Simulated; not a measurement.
A crystal relaxed with r2SCAN in a PAW code has space group I222 (No. 23) and a = 7.143 Å, b = 7.588 Å, c = 8.449 Å.

```tsv
atom	site	x	y	z
Ba	2a	0.0000	0.0000	0.0000
Xx	4j	0.0000	0.5000	0.1774
Sn	2c	0.0000	0.0000	0.5000
Se	8k	0.2054	0.1938	0.3266
```

The r2SCAN gap is indirect, 0.52 eV (X to Γ), below the direct gap of 0.71 eV at X. HSE06 gives an indirect gap of 0.97 eV, from X to Γ; the least direct gap is 1.23 eV at X. PBE gives an indirect gap of 0.18 eV, from X to Γ; the least direct gap is 0.45 eV at X. Meshes: r2SCAN 6×6×6, HSE06 4×4×4, PBE 6×6×6. r2SCAN's ε∞ is 7.6, 6.9 and 6.1 along x, y and z.

Problem. Which element is Xx?
A. Cu
B. Ag
C. Li
D. Au

Solution. B. Xx is Ag: an 8-atom cell of BaAg2SnSe4 from a published structure. Around Ba lie 8 Se at 3.45–3.46 Å; around Ag lie 4 Se at 2.57–3.02 Å; around Sn lie 4 Se at 2.54 Å; around Se lie 1 Sn at 2.54 Å and 2 Ag at 2.57–3.02 Å and 2 Ba at 3.45–3.46 Å.

Spin-unpolarised calculation; the starting structure is a published one, and the numbers are computed.

Spin-orbit coupling is left out, which matters wherever the heavy atoms make up the band edges.

The meshes of the hybrids are coarse, so their gaps aren't converged to the digits shown.

For a response run the program warns that the ground state's bands aren't all converged, so ε∞ carries an extra error.
